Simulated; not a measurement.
## Mechanical response of Mg2Si (Fm-3m)

```
Mg Si
1.0
     0.00000    3.16925    3.16925
     3.16925    0.00000    3.16925
     3.16925    3.16925    0.00000
Mg Si
2 1
Cartesian
  1.5846 1.5846 1.5846
  4.7539 4.7539 4.7539
  0.0000 0.0000 0.0000
```

Conventional cell: a = 6.338 Å, b = 6.338 Å, c = 6.338 Å, α = 90.00°, β = 90.00°, γ = 90.00°. Mg (atom 1) has 4 Si at 2.74 Å as nearest neighbours. Around Si (atom 3) lie 8 Mg at 2.74 Å.

Unless marked otherwise, the numbers come from r²SCAN, all-electron LAPW, scalar-relativistic. k mesh 6×6×6, fixed occupations, basis error target 0.5 meV/atom. The cell was relaxed by PAW under this functional.

The cell is cubic and carries a residual pressure of -0.06 GPa at this level. Each strain component that symmetry leaves independent is applied at ±0.003, the ions relax wherever a strain frees them, and the stress (tension positive, GPa) is read. Shears are engineering strains, γ = 2ε.

| strain | size | σxx | σyy | σzz | σyz | σxz | σxy |
| --- | --- | --- | --- | --- | --- | --- | --- |
| xx | -0.003 | -0.3300 | -0.0145 | -0.0145 | 0.0000 | 0.0000 | 0.0000 |
| xx | +0.003 | 0.4378 | 0.1251 | 0.1251 | 0.0000 | 0.0000 | 0.0000 |
| yz | -0.003 | 0.0558 | 0.0557 | 0.0557 | -0.1500 | 0.0000 | 0.0000 |
| yz | +0.003 | 0.0558 | 0.0557 | 0.0557 | 0.1500 | 0.0000 | 0.0000 |

A central difference gives one constant, for example C11 ≈ (0.4378 − (-0.3300))/(0.006) = 128.0 GPa; the program then imposes the crystal's symmetry on the whole matrix.

(1) What are the independent elastic constants?

(2) Do they meet the Born conditions?

(3) What moduli does a random aggregate of grains have?

(4) With the density of 2.000 g/cm³, how fast does sound travel, and what Debye temperature follows?

(5) How far do the constants move if PAW replaces LAPW in the same cell?

(6) How do the constants change if the ions are clamped to the homogeneous strain?

## Answers

(1) C11 = 128.0, C12 = 23.3, C44 = 50.0 GPa.

(2) C11 − C12 = 104.7, C11 + 2C12 = 174.5 and C44 = 50.0 GPa must all be positive, so the crystal is elastically stable; that says nothing yet of its phonons.

(3) B = (C11 + 2C12)/3 = 58.2 GPa. G_V = (C11 − C12 + 3C44)/5 = 50.9 and G_R = 5(C11 − C12)C44/(4C44 + 3(C11 − C12)) = 50.9, so G_H = 50.9 GPa. Then E = 9BG/(3B + G) = 118.3 GPa, ν = (3B − 2G)/(6B + 2G) = 0.161 and B/G = 1.14, on the brittle side of Pugh's 1.75 (a rule of thumb, made for metals; it doesn't predict ductility here).

(4) 

```csv
direction,slow (m/s),middle (m/s),fast (m/s)
[100],5000,5000,7998
[110],5000,5116,7925
[111],5077,5077,7900
```

The mean of v⁻³ over directions and branches gives v_m = 5548 m/s and θ_D = (ħ/k_B) v_m (6π²n)^(1/3) = 597 K, n being atoms per volume. Young's modulus spans 117 to 121 GPa over directions, and the universal anisotropy index is 0.00.

(5) 

| constant | LAPW (GPa) | PAW (GPa) | difference |
| --- | --- | --- | --- |
| C11 | 128.0 | 127.9 | -0.1 |
| C12 | 23.3 | 23.4 | 0.1 |
| C44 | 50.0 | 49.9 | -0.1 |

(6) Clamped values, with the change against relaxed ions: C11 = 128.0 (+0.0), C12 = 23.3 (+0.0), C44 = 51.7 (+1.7) GPa.

Known limits: the frozen-core PAW files of the compared runs were fitted under PBE, their cores solved anew for this functional.

Timing: 3 timed runs behind this (r2SCAN elastic-constant; inputs of 3 atoms) took 22 to 37 s of wall time each, on 2 threads of Arm Neoverse V1. Launch command: `dft run input.yaml --threads 2 --pin off --max-ram 5120MiB --backend cpu --events-out ev --progress --plain --runs-dir out`. The hosts were shared, and the program was a development build.
